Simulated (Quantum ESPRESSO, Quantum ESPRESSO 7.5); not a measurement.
## Tuning the work function of Ti(0001)

Aim: how a monolayer of each of several elements shifts the work function of Ti(0001).

Program: Quantum ESPRESSO 7.5. Level of theory: plane-wave DFT, PBE, GBRV ultrasoft pseudopotentials. Results are calculated unless marked as measured.

**Measured values to reproduce.**

For Ti (polycrystalline sample, no single face), “Anisotropic work function of elemental crystals” (2019, arxiv:1902.07811) quotes earlier work: work function, loosely compared (polycrystalline sample, no single face) 4.33 eV.

## (1) The starting structure

The cell holds 4 atoms: 4 Ti. Its edges and angles: a = 2.950 Å, b = 2.950 Å, c = 23.027 Å, α = 90.0°, β = 90.0°, γ = 60.0°. It derives from Ti. Vacuum lies along c.

This is the clean slab. Each overlayer is one atom a surface cell, set on the top site and held there by symmetry.

## (2) Relaxing the ions, clean face, with nosym = False

A first try, with the settings that serve most slabs.

clean.relax.try.in

```
&control
  prefix = 'clean.relax'
  outdir = './out'
  pseudo_dir = './pseudo'
  nstep = 40
  forc_conv_thr = 0.001
  calculation = 'relax'
/
&system
  ibrav = 0
  nat = 4
  ntyp = 1
  ecutwfc = 40
  ecutrho = 200
  occupations = 'smearing'
  smearing = 'mv'
  degauss = 0.02
/
&electrons
  conv_thr = 1e-07
  mixing_beta = 0.4
  electron_maxstep = 120
  mixing_mode = 'local-TF'
/
&ions
/
ATOMIC_SPECIES
  Ti  47.8670  ti_pbe_v1.4.uspp.F.UPF
CELL_PARAMETERS angstrom
  2.95000000000000 0.00000000000000 0.00000000000000
  1.47500000000000 2.55477494116409 0.00000000000000
  0.00000000000000 0.00000000000000 23.02690000000000
ATOMIC_POSITIONS crystal
  Ti  0.666666666700 0.666666666700 0.347419756893 0 0 0
  Ti  0.000000000000 0.000000000000 0.449139918964 0 0 0
  Ti  0.666666666700 0.666666666700 0.550860081036
  Ti  0.000000000000 0.000000000000 0.652580243107
K_POINTS automatic
  12 12 1 0 0 0
```

Run with:

```bash
$ OMP_NUM_THREADS=1 mpirun -n 4 pw.x -nk 4 -in clean.relax.try.in > clean.relax.try.out
```

What it wrote:

```text
Program PWSCF v.7.5 starts
[citation notice left out]

     Parallel version (MPI & OpenMP), running on       4 processor cores
     Number of MPI processes:                 4
     Threads/MPI process:                     1

     MPI processes distributed on     1 nodes
[...]
Current dimensions of program PWSCF are:
     Max number of different atomic species (ntypx) = 10
     Max number of k-points (npk) =  40000
     Max angular momentum in pseudopotentials (lmaxx) =  4
     Message from routine setup:
     using ibrav=0 with symmetry is DISCOURAGED, use correct ibrav instead

     K-points division:     npool     =       4
     Subspace diagonalization in iterative solution of the eigenvalue problem:
     a serial algorithm will be used

     G-vector sticks info
     --------------------
     sticks:   dense  smooth     PW     G-vecs:    dense   smooth      PW
     Sum         433     349    109                56127    40123    7323

     Using Slab Decomposition

     bravais-lattice index     =            0
     lattice parameter (alat)  =       5.5747  a.u.
     unit-cell volume          =    1171.1344 (a.u.)^3
     number of atoms/cell      =            4
     number of atomic types    =            1
     number of electrons       =        48.00
     number of Kohn-Sham states=           29
     kinetic-energy cutoff     =      40.0000  Ry
     charge density cutoff     =     200.0000  Ry
     scf convergence threshold =      1.0E-07
     mixing beta               =       0.4000
     number of iterations used =            8  local-TF  mixing
     energy convergence thresh.=      1.0E-04
     force convergence thresh. =      1.0E-03
     Exchange-correlation=  SLA  PW   PBX  PBC
                           (   1   4   3   4   0   0   0)
     nstep                     =           40

[...]
PseudoPot. # 1 for Ti read from file:
     ./pseudo/ti_pbe_v1.4.uspp.F.UPF
     Pseudo is Ultrasoft + core correction, Zval = 12.0
     Generated by new atomic code, or converted to UPF format
     Using radial grid of  851 points,  6 beta functions with:
                l(1) =   0
                l(2) =   0
                l(3) =   1
                l(4) =   1
                l(5) =   2
                l(6) =   2
     Q(r) pseudized with  6 coefficients,  rinner =    1.000   1.000   1.000
                                                       1.000   1.000

     atomic species   valence    mass     pseudopotential
     Ti               12.00    47.86700     Ti( 1.00)

     12 Sym. Ops., with inversion, found ( 6 have fractional translation)

   Cartesian axes

     site n.     atom                  positions (alat units)
         1        Ti     tau(   1) = (   1.0000000   0.5773503   2.7118644  )
[...]
total cpu time spent up to now is        3.0 secs

     total energy              =    -477.11028382 Ry
     estimated scf accuracy    <       2.76297222 Ry

     iteration #  2     ecut=    40.00 Ry     beta= 0.40
[...]
negative rho (up, down):  3.240E-02 0.000E+00

[...]
total energy              =    -476.49832498 Ry
     estimated scf accuracy    <       1.18647177 Ry

[...]
iteration # 17     ecut=    40.00 Ry     beta= 0.40
[...]
negative rho (up, down):  7.136E-03 0.000E+00

[...]
total energy              =    -476.85831698 Ry
     estimated scf accuracy    <       0.00000388 Ry

     iteration # 18     ecut=    40.00 Ry     beta= 0.40
[...]
negative rho (up, down):  7.146E-03 0.000E+00

[...]
End of self-consistent calculation

          k = 0.0000 0.0000 0.0000 (  5031 PWs)   bands (ev):

   -54.0866 -54.0854 -53.8845 -53.8215 -30.5354 -30.4700 -30.1928 -30.0530
   -30.0530 -30.0524 -30.0524 -29.9215 -29.8705 -29.8705 -29.8235 -29.8235
    -2.8682  -1.9211  -0.7529   0.0866   2.7209   2.8574   3.1760   3.4093
     3.5715   3.5715   3.6097   3.6216   3.6217

[...]
the Fermi energy is     2.8748 ev

!    total energy              =    -476.85831711 Ry
     estimated scf accuracy    <       0.00000003 Ry
     smearing contrib. (-TS)   =      -0.00436883 Ry
     internal energy E=F+TS    =    -476.85394828 Ry

     The total energy is F=E-TS. E is the sum of the following terms:
     one-electron contribution =   -2991.62284283 Ry
     hartree contribution      =    1493.12196290 Ry
     xc contribution           =     -71.93576008 Ry
     ewald contribution        =    1093.58269173 Ry

     convergence has been achieved in  18 iterations

     negative rho (up, down):  7.146E-03 0.000E+00

     Forces acting on atoms (cartesian axes, Ry/au):

     atom    1 type  1   force =     0.00000000    0.00000000    0.02291862
     atom    2 type  1   force =     0.00000000    0.00000000   -0.02612772
     atom    3 type  1   force =     0.00000000    0.00000000    0.02612772
     atom    4 type  1   force =     0.00000000    0.00000000   -0.02291862

     Total force =     0.034755     Total SCF correction =     0.000536

     BFGS Geometry Optimization
     Energy error            =      1.1E-03 Ry
     Gradient error          =      2.6E-02 Ry/Bohr

     number of scf cycles    =   1
     number of bfgs steps    =   0

     energy             new  =    -476.8583171146 Ry

     new trust radius        =       0.0261277194 bohr
     new conv_thr            =       0.0000001000 Ry

ATOMIC_POSITIONS (crystal)
Ti               0.6666666667        0.6666666667        0.3474197569    0   0   0
Ti               0.0000000000        0.0000000000        0.4491399190    0   0   0
Ti               0.6666666667        0.6666666667        0.5514605176
Ti               0.0000000000        0.0000000000        0.6520535543

 %%%%%%%%%%%%%%%%%%%%%%%%%%%%%%%%%%%%%%%%%%%%%%%%%%%%%%%%%%%%%%%%%%%%%%%%%%%%%%
     Error in routine checkallsym (1):
     some of the original symmetry operations not satisfied
 %%%%%%%%%%%%%%%%%%%%%%%%%%%%%%%%%%%%%%%%%%%%%%%%%%%%%%%%%%%%%%%%%%%%%%%%%%%%%%

     stopping ...
[the rest left out]
```

The job ended after 32 s (4 MPI ranks of Arm Neoverse V1, shared host; peak memory 0.44 GiB).

This try failed: “checkallsym (1): some of the original symmetry operations not satisfied”.

The message: “checkallsym (1): some of the original symmetry operations not satisfied”. The slab starts symmetric, and holding atoms on one side alone breaks that symmetry at the first step; without symmetry the check falls away, at the price of more k points.

## (3) Relaxation with pw.x, clean face

The run is repeated without symmetry.

The upper layers and the overlayer are relaxed in a plain periodic cell; the small field of the images is left in for this step. Atoms flagged 0 0 0 are held.

clean.relax.in, as its differences from the input of step 2:

```diff
@@ -17,2 +17,3 @@
   degauss = 0.02
+  nosym = .true.
 /
```

Run with:

```bash
$ OMP_NUM_THREADS=1 mpirun -n 4 pw.x -nk 4 -in clean.relax.in > clean.relax.out
```

What it wrote:

```text
[banner, memory and clock lines left out]
Program PWSCF v.7.5 starts
[citation notice left out]

[...]
bravais-lattice index     =            0
     lattice parameter (alat)  =       5.5747  a.u.
     unit-cell volume          =    1171.1344 (a.u.)^3
     number of atoms/cell      =            4
     number of atomic types    =            1
     number of electrons       =        48.00
     number of Kohn-Sham states=           29
     kinetic-energy cutoff     =      40.0000  Ry
     charge density cutoff     =     200.0000  Ry
     scf convergence threshold =      1.0E-07
     mixing beta               =       0.4000
     number of iterations used =            8  local-TF  mixing
     energy convergence thresh.=      1.0E-04
     force convergence thresh. =      1.0E-03
     Exchange-correlation=  SLA  PW   PBX  PBC
                           (   1   4   3   4   0   0   0)
     nstep                     =           40

[...]
PseudoPot. # 1 for Ti read from file:
     ./pseudo/ti_pbe_v1.4.uspp.F.UPF
     Pseudo is Ultrasoft + core correction, Zval = 12.0
     Generated by new atomic code, or converted to UPF format
     Using radial grid of  851 points,  6 beta functions with:
                l(1) =   0
                l(2) =   0
                l(3) =   1
                l(4) =   1
                l(5) =   2
                l(6) =   2
     Q(r) pseudized with  6 coefficients,  rinner =    1.000   1.000   1.000
                                                       1.000   1.000

     atomic species   valence    mass     pseudopotential
     Ti               12.00    47.86700     Ti( 1.00)

     No symmetry found

[...]
number of k points=    74  Marzari-Vanderbilt smearing, width (Ry)=  0.0200
[...]
Dense  grid:    56127 G-vectors     FFT dimensions: (  25,  25, 200)

     Smooth grid:    40123 G-vectors     FFT dimensions: (  24,  24, 180)

     Check: negative core charge=   -0.000004

     Initial potential from superposition of free atoms

     starting charge      43.9998, renormalised to      48.0000

     negative rho (up, down):  9.539E-03 0.000E+00
     Starting wfcs are   40 randomized atomic wfcs

     per-process dynamical memory:    74.8 Mb

     Self-consistent Calculation

     iteration #  1     ecut=    40.00 Ry     beta= 0.40
     Davidson diagonalization with overlap
     ethr =  1.00E-02,  avg # of iterations =  5.5

     negative rho (up, down):  1.441E-02 0.000E+00

     total energy              =    -477.10968002 Ry
     estimated scf accuracy    <       2.75619552 Ry

     iteration #  2     ecut=    40.00 Ry     beta= 0.40
[...]
negative rho (up, down):  2.989E-02 0.000E+00

[...]
total energy              =    -476.49744755 Ry
     estimated scf accuracy    <       1.18187413 Ry

     iteration #  3     ecut=    40.00 Ry     beta= 0.40
[...]
negative rho (up, down):  2.135E-02 0.000E+00

[...]
total energy              =    -476.81725567 Ry
     estimated scf accuracy    <       0.17621986 Ry

     iteration #  4     ecut=    40.00 Ry     beta= 0.40
[...]
negative rho (up, down):  2.341E-02 0.000E+00

[...]
total energy              =    -476.84630274 Ry
     estimated scf accuracy    <       0.12996139 Ry

     iteration #  5     ecut=    40.00 Ry     beta= 0.40
[...]
negative rho (up, down):  2.012E-02 0.000E+00

[...]
total energy              =    -476.85697937 Ry
     estimated scf accuracy    <       0.00253686 Ry

     iteration #  6     ecut=    40.00 Ry     beta= 0.40
[...]
c_bands:  1 eigenvalues not converged
     c_bands:  1 eigenvalues not converged
     c_bands:  1 eigenvalues not converged
     c_bands:  3 eigenvalues not converged
[...]
negative rho (up, down):  1.912E-02 0.000E+00

[...]
total energy              =    -476.85892737 Ry
     estimated scf accuracy    <       0.00658036 Ry

[...]
iteration # 16     ecut=    40.00 Ry     beta= 0.40
[...]
negative rho (up, down):  5.676E-03 0.000E+00

[...]
total energy              =    -476.85831881 Ry
     estimated scf accuracy    <       0.00000138 Ry

     iteration # 17     ecut=    40.00 Ry     beta= 0.40
[...]
negative rho (up, down):  5.645E-03 0.000E+00

[...]
total energy              =    -476.85831878 Ry
     estimated scf accuracy    <       0.00000226 Ry

     iteration # 18     ecut=    40.00 Ry     beta= 0.40
[...]
negative rho (up, down):  5.638E-03 0.000E+00

[...]
total energy              =    -476.85831883 Ry
     estimated scf accuracy    <       0.00000018 Ry

     iteration # 19     ecut=    40.00 Ry     beta= 0.40
[...]
negative rho (up, down):  5.637E-03 0.000E+00

[...]
End of self-consistent calculation

          k = 0.0000 0.0000 0.0000 (  5031 PWs)   bands (ev):

   -54.0867 -54.0855 -53.8845 -53.8215 -30.5355 -30.4702 -30.1928 -30.0532
   -30.0532 -30.0526 -30.0526 -29.9215 -29.8705 -29.8705 -29.8235 -29.8235
    -2.8683  -1.9212  -0.7530   0.0865   2.7208   2.8573   3.1759   3.4093
     3.5714   3.5714   3.6096   3.6215   3.6217

          k = 0.0000 0.0962 0.0000 (  5051 PWs)   bands (ev):

   -54.0819 -54.0808 -53.8793 -53.8181 -30.5252 -30.4652 -30.1982 -30.0863
   -30.0773 -30.0605 -30.0598 -29.9328 -29.8876 -29.8786 -29.8506 -29.8287
    -2.6801  -1.7406  -0.5776   0.2520   2.6879   2.8157   3.1035   3.1670
     3.3859   3.4567   3.6278   3.6779   3.7370

[...]
the Fermi energy is     2.8746 ev

!    total energy              =    -476.85831884 Ry
     estimated scf accuracy    <       0.00000002 Ry
     smearing contrib. (-TS)   =      -0.00436862 Ry
     internal energy E=F+TS    =    -476.85395022 Ry

     The total energy is F=E-TS. E is the sum of the following terms:
     one-electron contribution =   -2991.62202049 Ry
     hartree contribution      =    1493.12098426 Ry
     xc contribution           =     -71.93560573 Ry
     ewald contribution        =    1093.58269173 Ry

     convergence has been achieved in  19 iterations

     negative rho (up, down):  5.637E-03 0.000E+00

     Forces acting on atoms (cartesian axes, Ry/au):

     atom    1 type  1   force =     0.00000051    0.00000033    0.02294654
     atom    2 type  1   force =     0.00000024   -0.00000019   -0.02610027
     atom    3 type  1   force =    -0.00000032    0.00000008    0.02610796
     atom    4 type  1   force =    -0.00000042   -0.00000022   -0.02295423

     Total force =     0.034764     Total SCF correction =     0.000443

     BFGS Geometry Optimization
     Energy error            =      1.1E-03 Ry
     Gradient error          =      2.6E-02 Ry/Bohr

     number of scf cycles    =   1
     number of bfgs steps    =   0

     energy             new  =    -476.8583188405 Ry

     new trust radius        =       0.0261079602 bohr
     new conv_thr            =       0.0000001000 Ry

ATOMIC_POSITIONS (crystal)
Ti               0.6666666667        0.6666666667        0.3474197569    0   0   0
Ti               0.0000000000        0.0000000000        0.4491399190    0   0   0
Ti               0.6666666001        0.6666666838        0.5514600636
Ti              -0.0000000520       -0.0000000457        0.6520527360

[...]
NEW-OLD atomic charge density approx. for the potential

     Check: negative core charge=   -0.000004

     negative rho (up, down):  5.252E-03 0.000E+00

     per-process dynamical memory:    80.6 Mb

     Self-consistent Calculation

     iteration #  1     ecut=    40.00 Ry     beta= 0.40
     Davidson diagonalization with overlap
     c_bands:  2 eigenvalues not converged
     c_bands:  1 eigenvalues not converged
     c_bands:  1 eigenvalues not converged
     c_bands:  2 eigenvalues not converged
     c_bands:  1 eigenvalues not converged
     c_bands:  1 eigenvalues not converged
     c_bands:  1 eigenvalues not converged
     ethr =  1.00E-06,  avg # of iterations = 14.2

     negative rho (up, down):  5.070E-03 0.000E+00

     total energy              =    -476.85491790 Ry
     estimated scf accuracy    <       0.27975461 Ry

[...]
iteration # 15     ecut=    40.00 Ry     beta= 0.40
[...]
negative rho (up, down):  5.250E-03 0.000E+00

[...]
End of self-consistent calculation

[...]
the Fermi energy is     2.8720 ev

!    total energy              =    -476.85946863 Ry
     estimated scf accuracy    <       0.00000004 Ry
     smearing contrib. (-TS)   =      -0.00425522 Ry
     internal energy E=F+TS    =    -476.85521341 Ry

     The total energy is F=E-TS. E is the sum of the following terms:
     one-electron contribution =   -2995.00163618 Ry
     hartree contribution      =    1494.80607630 Ry
     xc contribution           =     -71.93936071 Ry
     ewald contribution        =    1095.27970718 Ry

     convergence has been achieved in  15 iterations

     negative rho (up, down):  5.250E-03 0.000E+00

     Forces acting on atoms (cartesian axes, Ry/au):

     atom    1 type  1   force =    -0.00000011    0.00000001    0.02345043
     atom    2 type  1   force =    -0.00000003    0.00000017   -0.02567764
     atom    3 type  1   force =     0.00000019   -0.00000013    0.02321488
     atom    4 type  1   force =    -0.00000006   -0.00000005   -0.02098768

     Total force =     0.031296     Total SCF correction =     0.000407
     Energy error            =      1.1E-03 Ry
     Gradient error          =      2.3E-02 Ry/Bohr

     number of scf cycles    =   2
     number of bfgs steps    =   1

     energy             old  =    -476.8583188405 Ry
     energy             new  =    -476.8594686290 Ry

     CASE: energy            _new < energy            _old

     WARNING: bfgs curvature condition failed, Theta= 0.889
     new trust radius        =       0.0287187562 bohr
     new conv_thr            =       0.0000000115 Ry

ATOMIC_POSITIONS (crystal)
Ti               0.6666666667        0.6666666667        0.3474197569    0   0   0
Ti               0.0000000000        0.0000000000        0.4491399190    0   0   0
Ti               0.6666666354        0.6666666595        0.5521200443
Ti              -0.0000000681       -0.0000000647        0.6514591104

[...]
NEW-OLD atomic charge density approx. for the potential

     Check: negative core charge=   -0.000004

     negative rho (up, down):  5.443E-03 0.000E+00

     per-process dynamical memory:    80.6 Mb

     Self-consistent Calculation

     iteration #  1     ecut=    40.00 Ry     beta= 0.40
     Davidson diagonalization with overlap
     c_bands:  2 eigenvalues not converged
     c_bands:  1 eigenvalues not converged
     c_bands:  1 eigenvalues not converged
     c_bands:  1 eigenvalues not converged
     c_bands:  1 eigenvalues not converged
     c_bands:  1 eigenvalues not converged
     c_bands:  1 eigenvalues not converged
     ethr =  1.00E-06,  avg # of iterations = 14.8

     negative rho (up, down):  5.264E-03 0.000E+00

     total energy              =    -476.85516233 Ry
     estimated scf accuracy    <       0.33767725 Ry

[...]
iteration # 17     ecut=    40.00 Ry     beta= 0.40
[...]
negative rho (up, down):  5.432E-03 0.000E+00

[...]
End of self-consistent calculation

[...]
k = 0.3333-0.1925 0.0000 (  5008 PWs)   b
```

Elapsed: 18 min, on 4 MPI ranks; peak memory 0.64 GiB.

Relaxation path:

```
step  energy less that of the first step (eV)  largest force (eV/Å)
   1                                   0.0000                0.6713
   2                                  -0.0156                0.5969
   3                                  -0.0310                0.5041
   4                                  -0.0493                0.3463
   5                                  -0.0636                0.0994
   6                                  -0.0642                0.0477
   7                                  -0.0642                0.0356
   8                                  -0.0643                0.0366
   9                                  -0.0644                0.0400
  10                                  -0.0646                0.0409
  11                                  -0.0649                0.0368
  12                                  -0.0651                0.0245
```

The atoms that moved most (Å):

```
atom     dx     dy      dz  length
 Ti4  0.000  0.000  -0.110   0.110
 Ti3  0.000  0.000   0.070   0.070
```

Final coordinates:

```cif
data_structure
_symmetry_space_group_name_H-M 'P 1'
_symmetry_Int_Tables_number 1
_cell_length_a 2.9500
_cell_length_b 2.9500
_cell_length_c 23.0269
_cell_angle_alpha 90.000
_cell_angle_beta 90.000
_cell_angle_gamma 60.000
_cell_volume 173.54
loop_
_atom_site_label
_atom_site_type_symbol
_atom_site_fract_x
_atom_site_fract_y
_atom_site_fract_z
_atom_site_occupancy
Ti1 Ti 0.66667 0.66667 0.34742 1
Ti2 Ti 0.00000 0.00000 0.44914 1
Ti3 Ti 0.66667 0.66667 0.55390 1
Ti4 Ti 0.00000 0.00000 0.64781 1
```

The relaxation lowers the energy by 16 meV an atom. On the free atoms the largest force ends at 0.025 eV/Å.

Read from the output:

```
free energy  : -6488.0530 eV
Fermi energy : 2.873 eV
```

[end of part 1 of 8]

[Logs are printed without paths, hosts, clocks, repeated set-up lines and the standing remarks that a program may print on its own settings, such as how far it seeks lower states.]

[Hosts, paths, dates, database ids (printed as entryN), source tags and the programs' standing remarks are cut or masked in the printed files.]

[Maps of the electrostatic potential energy from the unnamed code leave out the sawtooth potential of an applied field or a dipole correction, so their vacuum need not be flat; planar profiles and work functions include it.]
